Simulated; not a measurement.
# Cu3Pd: relaxation of cell and atoms with BLYP

The system is Cu3Pd.

```xyz
4
Lattice="3.6900 0.0000 0.0000 0.0000 3.6900 0.0000 0.0000 0.0000 3.6900" Properties=species:S:1:pos:R:3 pbc="T T T"
Pd    0.0000    0.0000    0.0000
Cu    1.8450    1.8450    0.0000
Cu    1.8450    0.0000    1.8450
Cu    0.0000    1.8450    1.8450
```

```yaml
Program: an electronic-structure code
Task: relaxation of cell and atoms
Functional: BLYP
Potentials_or_basis: built-in PAW
Cutoff: "420 eV (not typed: the program's choice for these potentials)"
k_mesh: 7 × 7 × 7
Occupations: fermi-dirac, width 0.05 eV
Spin: no spin polarisation
```

```
Relaxed volume                         : 13.68 Å³/atom
Relaxed cell                           : a = 3.796 Å, b = 3.796 Å, c = 3.796 Å, α = 90.00°, β = 90.00°, γ = 90.00°
Space group after relaxing (to 0.05 Å) : Pm-3m (No. 221)
Energy gained by relaxing              : 41.1 meV/atom
Ionic steps                            : 7
Pressure after relaxing                : 0.0 GPa
Band gap on the k mesh                 : none (metal or under the smearing width)
```

Step by step:
```tsv
step	energy change (eV)	largest force (eV/Å)	volume (Å³)
1	0.0000	0.0000	50.24
2	-0.1485	0.0000	53.29
3	-0.1619	0.0000	54.47
4	-0.1622	0.0000	54.67
5	-0.1644	0.0000	54.67
6	-0.1644	0.0000	54.70
7	-0.1644	0.0000	54.70
```

Final structure:
```xyz
4
Lattice="3.7961 0.0000 0.0000 0.0000 3.7961 0.0000 0.0000 0.0000 3.7961" Properties=species:S:1:pos:R:3 pbc="T T T"
Pd    0.0000    0.0000    0.0000
Cu    1.8980    1.8980    0.0000
Cu    1.8980    0.0000    1.8980
Cu    0.0000    1.8980    1.8980
```

Levels at points of the mesh, in eV from the Fermi level:
```tsv
k point	band 33	band 34	band 35	band 36	band 37	band 38	band 39	band 40	band 41	band 42
(0.00, 0.00, 0.00)	-0.87	-0.87	-0.48	-0.48	-0.48	2.23	2.23	2.23	7.48	7.48
```

It took 12 s on 2 threads of Arm Neoverse V1, with other jobs on the host, peak memory 0.36 GiB.

Caveat: the plane-wave basis is chosen anew once the cell has moved, so the energies of steps on either side of that aren't comparable; the PAW data sets come from PBE, with cores solved anew for the run's functional, which leaves a small shift of forces and pressure. BLYP gives volumes clearly too large for solids.
